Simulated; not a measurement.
Calculated gradients around a point defect for WO3 with vanadium replacing W

Defect: vanadium replacing W, cell charge -1, 32 atoms; a supercell of WO3 (space group Pm-3m) built from a computed structure from the Materials Project (it need not be an observed phase), with all atoms left at the host's positions.

Space group Pm-3m (No. 221); a = 7.6124 Å.

```csv
site,Wyckoff,site symmetry,x,y,z
V,1a,m-3m,0.0000,0.0000,0.0000
W2,3d,4/mm.m,0.0000,0.0000,0.5000
W4,3c,4/mm.m,0.0000,0.5000,0.5000
W8,1b,m-3m,0.5000,0.5000,0.5000
O9,6e,4m.m,0.0000,0.0000,0.2500
O11,12h,mm2..,0.0000,0.5000,0.2500
O15,6f,4m.m,0.5000,0.5000,0.2500
```

One atom of each set is listed.

Computed with an electronic-structure code: DFT, PBE, plane waves and PAW, scalar-relativistic, 420 eV cutoff, Γ-centred 3×3×3 k-points, Fermi–Dirac smearing 0.01 eV, cell charge -1.

C_Q = eQV_zz/h, which is 24.18 MHz for Q = 1 b and V_zz = 10²¹ V/m²; η = (V_xx − V_yy)/V_zz.

Moments used: Q(51V) = -52.00 mb; Q(17O) = -25.58 mb. A dash for C_Q marks nuclei without such a moment.

(1) What gradients do the nuclei at and around the defect feel?

## Answers

(1) The run is not spin-polarised.

```tsv
site	atoms alike	distance (Å)	to the next image (Å)	V_zz (10²¹ V/m²)	η	C_Q (MHz)
V	1	0.00	7.61	0.00	–	0
O9	6	1.90	5.71	3.46	0.00	-2.14
W2	3	3.81	3.81	-4.55	0.00	–
O11	12	4.26	4.26	3.32	0.52	-2.05
W4	3	5.38	5.38	3.78	0.00	–
O15	6	5.71	5.71	3.30	0.00	-2.04
W8	1	6.59	6.59	0.00	–	–
```

In the pure host the sites of O aren't cubic and carry a gradient already, which isn't given here, so their values aren't the defect's effect alone. Those of W are cubic there, without a gradient.

The impurity has 6 O at 1.90 Å.

The defect repeats with the cell of 32 atoms, so it feels its images. W2, O11, W4, O15 and W8 lie about as near to a second image as to the first, so V_zz and η there (zeros too) aren't those beside a lone defect. This high-symmetry form of WO3 is unstable when cold, to off-centring of W and tilts of the octahedra. The symmetry of the cell holds that distortion back, wholly or in part, and it would change the field gradients, the more the larger the distortion. A uniform background compensates the cell's charge. Without spin–orbit coupling the gradients at and beside W can be off by some per cent, at some sites by far more. The neighbours have not yet relaxed around the defect (largest force 0.52 eV/Å), and relaxing can change the values around it severalfold.

The run took 47 s of wall time (47 s of CPU time) and 0.92 GiB at its peak, on 1 thread of Arm Neoverse V1 (aarch64; 8 cores open to the job, memory cap 3.0 GiB, no GPU), a shared host with a load of 0.5 a core.
